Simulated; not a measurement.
HgTe with phosphorus replacing Te: what each run costs

HgTe with phosphorus replacing Te, cell charge -1. Cell: 24 atoms, space group C2, a = 9.311 Å, b = 9.311 Å, c = 10.423 Å, α = 90.00°, β = 90.00°, γ = 120.00°.

All runs are DFT with the program on 4 threads of Arm Neoverse V1 (aarch64; 8 cores open to the job, memory cap 8.0 GiB, no GPU), a shared host.

Problem. Rank the runs by wall time, shortest first.
A. single point at relaxed positions, r2SCAN, 500 eV, 3×3×2 k-points, smearing 0.01 eV
B. single point, PBE, 420 eV, 3×3×2 k-points, smearing 0.01 eV
C. relaxation of the ions, PBE, 420 eV, 3×3×2 k-points, smearing 0.01 eV

Solution. B (93 s, 4 GiB), A (3.2 min, 5.9 GiB), C (7.4 min, 4.6 GiB).
